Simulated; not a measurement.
ZnSnO3:

```
CELL_PARAMETERS angstrom
2.67545 1.54467 4.74148
-2.67545 1.54467 4.74148
0.00000 -3.08934 4.74148
ATOMIC_POSITIONS crystal
Sn 0.50184 0.50184 0.50184
Sn 0.00184 0.00184 0.00184
Zn 0.78407 0.78407 0.78407
Zn 0.28407 0.28407 0.28407
O 0.39277 0.10711 0.71281
O 0.71281 0.39277 0.10711
O 0.10711 0.71281 0.39277
O 0.21281 0.60711 0.89277
O 0.60711 0.89277 0.21281
O 0.89277 0.21281 0.60711
```

The cell comes from a database or a generator and needn't be the stable form of this composition.

Base run:

```yaml
Program: an electronic-structure code
Functional: PBE
Potentials_or_basis: all-electron LAPW, scalar-relativistic
Cutoff: 375 eV (chosen from the basis error)
Basis_error_allowed: 0.002 eV/atom
k_mesh: 6 × 6 × 6
Occupations: fermi-dirac, width 0.05 eV
Spin: no spin polarisation
```

Its results: band gap on the k mesh 1.08 eV, direct; pressure -0.8 GPa; largest force 0.037 eV/Å.

The run is repeated on the same cell with these changes: functional from PBE to PBEsol. What comes out?

Band gap on the k mesh 1.00 eV, direct; pressure -7.1 GPa; largest force 0.054 eV/Å.

PBEsol binds more tightly than PBE, so the same cell stands under less pressure.

Caveats: spin-orbit coupling is left out, which moves the levels of the heavy elements.

Wall times with 10 atoms in the input: PBEsol band structure, 33 s; PBE band structure, 36 s. They ran on 8 threads of Intel Xeon Platinum 8488C (Sapphire Rapids). This isn't a like-for-like benchmark. The hosts were shared with other jobs. The program was a development build.
